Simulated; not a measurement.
# AlGaN2: from supercell energies to defect levels (Na interstitial)

The calculation used DFT PBE, scalar-relativistic, plane waves, PAW. Settings: 420 eV cutoff, 2×2×2 k-mesh, shifted by half a step, Gaussian smearing of 0.01 eV, collinear spin in charge 0 alone.

Host crystal, relaxed:

```
Al Ga N
1.0
     3.16827    0.00000    0.00000
     0.00000    3.16827    0.00000
     0.00000    0.00000    4.46314
Al Ga N
1 1 2
Cartesian
  1.5841 1.5841 2.2316
  0.0000 0.0000 0.0000
  1.5841 0.0000 3.2950
  0.0000 1.5841 1.1681
```

The Na interstitial was set at (0.500, 0.500, 0.000) of the host cell, in a supercell of 32 sites (358 Å³), relaxed at fixed cell in each charge q. The host's Kohn–Sham gap is 2.65 eV and its static dielectric constant 9.6 (mean). For each charge: the supercell's free energy over the neutral one with q electrons exchanged at the valence band top, F(q) − F(0) + qE_v; the image-charge term; and the term that aligns the potential far from the defect with the host's.

```tsv
q	F(q) − F(0) + qE_v (eV)	image charge (eV)	alignment (eV)
+1	-4.122	0.304	0.415
0	0.000	0.000	0.000
```

Add the terms and find the levels between neighbouring charges, ε(q/q′) = [A(q′) − A(q)]/(q − q′), with and without the two corrections.

A(q): -3.404 eV for +1, 0.000 eV for 0.
```json
{"level": "(+1/0)", "corrected (eV over E_v)": "3.40", "uncorrected (eV)": "4.12"}
```

As a check, a point charge in a simple cubic cell of this volume has q²αe²/(2εL) = 0.298 q² eV (e² = 14.40 eV Å, α = 2.837, L = 7.10 Å); the shape of the real cell can change it somewhat. The term grows as q², so it pushes donor levels down and acceptor levels up. The program doubts the alignment for q = +1, so levels beside it are uncertain by about that term.

Which of these charges is lowest with the Fermi level at the valence band top, at mid-gap and at the conduction band bottom?

The line A(q) + qE_F that lies lowest gives the charge: +1 at E_F = 0.00 eV, +1 at E_F = 1.32 eV, +1 at E_F = 2.65 eV. (+1/0) falls outside this Kohn–Sham gap, so the change of charge isn't reached within it; the real gap is usually wider and may hold a localised level, while a level that comes from a carrier in the host's bands only marks the band edge and moves with it. In charge 0 the cell has partly filled levels, from a carrier spread over the host's bands, a defect level that the small cell broadens into a band, or a degenerate defect level that the symmetric start can't split, so the levels beside it are doubtful. In charge 0 the extra carrier may sit in the host's bands, sampled away from their edge; a term of -0.76 eV would put the level beside it at that edge (it also undoes corrections that don't apply to a spread carrier) and isn't included above. Charges beyond those computed could lie lower near the band edges.

The neutral defect forms at 6.63 eV with atoms taken from and returned to the elements. What are the formation energies at those three Fermi levels, and what share of sites would hold the defect at 1200 K with E_F at mid-gap, if the host still stood at that temperature?

E_f = E_f(0) + A(q) + qE_F = 3.22, 4.55, 5.87 eV. In the dilute limit the share is exp(−E_f/k_BT) = exp(−4.546/0.1034) = 8.1×10⁻²⁰, leaving out degeneracy and vibrational entropy. This is the Na-rich limit; a poorer supply of Na, or a competing compound of it, raises E_f. The small cell and the narrow Kohn–Sham gap leave errors of tenths of an eV or more, which change the share by orders of magnitude.

Cost: 7 of the runs behind this took 1.9 s to 1.9 min of wall time each (median 12 s), on 1 to 4 threads of Arm Neoverse N1 or Arm Neoverse V1 (where recorded). Among them: PBE single point (32 atoms), 12 s on 4 threads; PBE relaxation (2 runs, 33 atoms), 24 s to 1.9 min each on 4 threads. Launch command of the longest: `dft run input.yaml --threads 4 --pin off --max-ram 6144MiB --backend cpu --events-out ev --progress --plain --runs-dir out`. This isn't a like-for-like benchmark. Some machines were shared, and the program was a development build.
